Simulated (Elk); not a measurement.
# BiTe (Fm-3m) in Elk: equation of state, part 2 of 2

Elk 11.2.3 (patched build). Earlier steps stand in the parts before.

## (3) Equation of state, PBE, 32.50 Å³/atom (volume scaled by 0.96)

File elk.in:

```
tasks
  0

xctype
  20

rgkmax
  8.0

gmaxvr
  16.0

lmaxapw
  10

lmaxo
  8

nrmtscf
  1.5

nxlo
  2

lorbcnd
  .true.

nempty
  8

epspot
  1e-06

epsengy
  1e-05

maxscl
  120

stype
  3

swidth
  0.001837466

tforce
  .true.

sppath
  './'

avec
  0.00000000000 6.03064220917 6.03064220917
  6.03064220917 0.00000000000 6.03064220917
  6.03064220917 6.03064220917 0.00000000000

atoms
  2
  'Bi.in'
  1
  0.0000000000 0.0000000000 0.0000000000   0.000 0.000 0.000
  'Te.in'
  1
  0.5000000000 0.5000000000 0.5000000000   0.000 0.000 0.000

ngridk
  7 7 7
```

File Bi.in:

```
 'Bi'                                       : spsymb
 'bismuth'                                  : spname
  -83.0000                                  : spzn
   380947.9285                              : spmass
  0.219529E-06    2.8000    49.7254    700    : rminsp, rmt, rmaxsp, nrmt
  24                                        : nstsp
   1   0   1   2.00000  T                   : nsp, lsp, ksp, occsp, spcore
   2   0   1   2.00000  T
   2   1   1   2.00000  T
   2   1   2   4.00000  T
   3   0   1   2.00000  T
   3   1   1   2.00000  T
   3   1   2   4.00000  T
   3   2   2   4.00000  T
   3   2   3   6.00000  T
   4   0   1   2.00000  T
   4   1   1   2.00000  T
   4   1   2   4.00000  T
   4   2   2   4.00000  T
   4   2   3   6.00000  T
   4   3   3   6.00000  T
   4   3   4   8.00000  T
   5   0   1   2.00000  T
   5   1   1   2.00000  T
   5   1   2   4.00000  T
   5   2   2   4.00000  F
   5   2   3   6.00000  F
   6   0   1   2.00000  F
   6   1   1   1.00000  F
   6   1   2   2.00000  F
   1                                        : apword
    0.1500   0  F                           : apwe0, apwdm, apwve
   0                                        : nlx
   5                                        : nlorb
   0   2                                    : lorbl, lorbord
    0.1500   0  F                           : lorbe0, lorbdm, lorbve
    0.1500   1  F
   1   2                                    : lorbl, lorbord
    0.1500   0  F                           : lorbe0, lorbdm, lorbve
    0.1500   1  F
   2   2                                    : lorbl, lorbord
    0.1500   0  F                           : lorbe0, lorbdm, lorbve
    0.1500   1  F
   2   2                                    : lorbl, lorbord
    0.1500   0  F                           : lorbe0, lorbdm, lorbve
   -0.9498   0  T
   0   2                                    : lorbl, lorbord
    0.1500   0  F                           : lorbe0, lorbdm, lorbve
   -0.5393   0  T
```

File Te.in:

```
 'Te'                                       : spsymb
 'tellurium'                                : spname
  -52.0000                                  : spzn
   232600.5708                              : spmass
  0.277350E-06    2.6000    40.9670    600    : rminsp, rmt, rmaxsp, nrmt
  17                                        : nstsp
   1   0   1   2.00000  T                   : nsp, lsp, ksp, occsp, spcore
   2   0   1   2.00000  T
   2   1   1   2.00000  T
   2   1   2   4.00000  T
   3   0   1   2.00000  T
   3   1   1   2.00000  T
   3   1   2   4.00000  T
   3   2   2   4.00000  T
   3   2   3   6.00000  T
   4   0   1   2.00000  T
   4   1   1   2.00000  T
   4   1   2   4.00000  T
   4   2   2   4.00000  F
   4   2   3   6.00000  F
   5   0   1   2.00000  F
   5   1   1   2.00000  F
   5   1   2   2.00000  F
   1                                        : apword
    0.1500   0  F                           : apwe0, apwdm, apwve
   0                                        : nlx
   5                                        : nlorb
   0   2                                    : lorbl, lorbord
    0.1500   0  F                           : lorbe0, lorbdm, lorbve
    0.1500   1  F
   1   2                                    : lorbl, lorbord
    0.1500   0  F                           : lorbe0, lorbdm, lorbve
    0.1500   1  F
   2   2                                    : lorbl, lorbord
    0.1500   0  F                           : lorbe0, lorbdm, lorbve
    0.1500   1  F
   2   2                                    : lorbl, lorbord
    0.1500   0  F                           : lorbe0, lorbdm, lorbve
   -1.5022   0  T
   0   2                                    : lorbl, lorbord
    0.1500   0  F                           : lorbe0, lorbdm, lorbve
   -0.5594   0  T
```

Potentials or basis: APW+lo with extra local orbitals.

Command:

```
$ OMP_NUM_THREADS=4 elk
```

Wall time 9.9 s (4 threads of AMD EPYC 9R45 (Zen 5), shared host); peak memory 0.2 GiB.

It converged, with:

```yaml
Free_energy: -772217.5159 eV
Band_gap_on_the_k_mesh: none (metal or under the smearing width)
Density_of_states_at_the_Fermi_level: 2.90 states/eV per cell
```

Caveat: spin-orbit coupling is left out, which moves the levels of the heavy elements; some core charge leaks from the spheres.

## (4) Equation of state, PBE, 33.18 Å³/atom (volume scaled by 0.98)

elk.in: that of step 3 with these lines changed.

```diff
@@ -52,5 +52,5 @@
 avec
-  0.00000000000 6.03064220917 6.03064220917
-  6.03064220917 0.00000000000 6.03064220917
-  6.03064220917 6.03064220917 0.00000000000
+  0.00000000000 6.07223415936 6.07223415936
+  6.07223415936 0.00000000000 6.07223415936
+  6.07223415936 6.07223415936 0.00000000000
```

Bi.in is that of step 3.

Te.in is that of step 3.

Command:

```
$ OMP_NUM_THREADS=4 elk
```

It took 10 s on 4 threads of AMD EPYC 9R45 (Zen 5), shared host; peak memory 0.2 GiB.

The run converged. Its results:

```yaml
Free_energy: -772217.5365 eV
Band_gap_on_the_k_mesh: none (metal or under the smearing width)
Density_of_states_at_the_Fermi_level: 2.90 states/eV per cell
```

Caveat: spin-orbit coupling is left out, which moves the levels of the heavy elements; some core charge leaks from the spheres.

## (5) Equation of state, PBE, 34.53 Å³/atom (volume scaled by 1.02)

elk.in: that of step 4 with these lines changed.

```diff
@@ -52,5 +52,5 @@
 avec
-  0.00000000000 6.07223415936 6.07223415936
-  6.07223415936 0.00000000000 6.07223415936
-  6.07223415936 6.07223415936 0.00000000000
+  0.00000000000 6.15375038514 6.15375038514
+  6.15375038514 0.00000000000 6.15375038514
+  6.15375038514 6.15375038514 0.00000000000
```

Bi.in is that of step 4.

Te.in is that of step 4.

Command:

```
$ OMP_NUM_THREADS=4 elk
```

Wall time 10 s (4 threads of AMD EPYC 9R45 (Zen 5), shared host); peak memory 0.2 GiB.

The run converged. Its results:

```yaml
Free_energy: -772217.5513 eV
Band_gap_on_the_k_mesh: none (metal or under the smearing width)
Density_of_states_at_the_Fermi_level: 2.79 states/eV per cell
```

Caveat: spin-orbit coupling is left out, which moves the levels of the heavy elements; some core charge leaks from the spheres.

## (6) Equation of state, PBE, 35.21 Å³/atom (volume scaled by 1.04)

elk.in: that of step 5 with these lines changed.

```diff
@@ -52,5 +52,5 @@
 avec
-  0.00000000000 6.15375038514 6.15375038514
-  6.15375038514 0.00000000000 6.15375038514
-  6.15375038514 6.15375038514 0.00000000000
+  0.00000000000 6.19371092305 6.19371092305
+  6.19371092305 0.00000000000 6.19371092305
+  6.19371092305 6.19371092305 0.00000000000
```

Bi.in is that of step 5.

Te.in is that of step 5.

Potentials or basis: APW+lo with extra local orbitals.

Command:

```
$ OMP_NUM_THREADS=4 elk
```

It took 9.8 s on 4 threads of AMD EPYC 9R45 (Zen 5), shared host; peak memory 0.21 GiB.

Results (log left out):

* Free energy: -772217.5476 eV
* Band gap on the k mesh: none (metal or under the smearing width)
* Density of states at the Fermi level: 2.70 states/eV per cell

Caveat: spin-orbit coupling is left out, which moves the levels of the heavy elements; some core charge leaks from the spheres.

## (7) Equation of state, PBE, 35.89 Å³/atom (volume scaled by 1.06)

elk.in: that of step 6 with these lines changed.

```diff
@@ -52,5 +52,5 @@
 avec
-  0.00000000000 6.19371092305 6.19371092305
-  6.19371092305 0.00000000000 6.19371092305
-  6.19371092305 6.19371092305 0.00000000000
+  0.00000000000 6.23316237461 6.23316237461
+  6.23316237461 0.00000000000 6.23316237461
+  6.23316237461 6.23316237461 0.00000000000
```

Bi.in is that of step 6.

Te.in is that of step 6.

Command:

```
$ OMP_NUM_THREADS=4 elk
```

Wall time 10 s (4 threads of AMD EPYC 9R45 (Zen 5), shared host); peak memory 0.21 GiB.

The run converged. Its results:

| Property | Result |
| --- | --- |
| Free energy | -772217.5370 eV |
| Band gap on the k mesh | none (metal or under the smearing width) |
| Density of states at the Fermi level | 2.61 states/eV per cell |

Caveat: spin-orbit coupling is left out, which moves the levels of the heavy elements; some core charge leaks from the spheres.

## (8) Equation of state, PBE

No new run: the results of the series are fitted here.

Results:

```yaml
Equilibrium_volume: "34.47 Å³/atom (rough: see the caveat)"
Bulk_modulus: 46 GPa (rough)
```

Energy against volume, from the lowest point:
```
volume (Å³/atom)  energy (meV/atom)
          31.824              33.39
          32.501              17.68
          33.178               7.38
          33.855               0.56
          34.532               0.00
          35.209               1.81
          35.886               7.15
```

Caveat: the basis is too light for moduli; the fit is doubtful: noisy points or a state that changes with volume; spin-orbit coupling is left out, which moves the levels of the heavy elements.
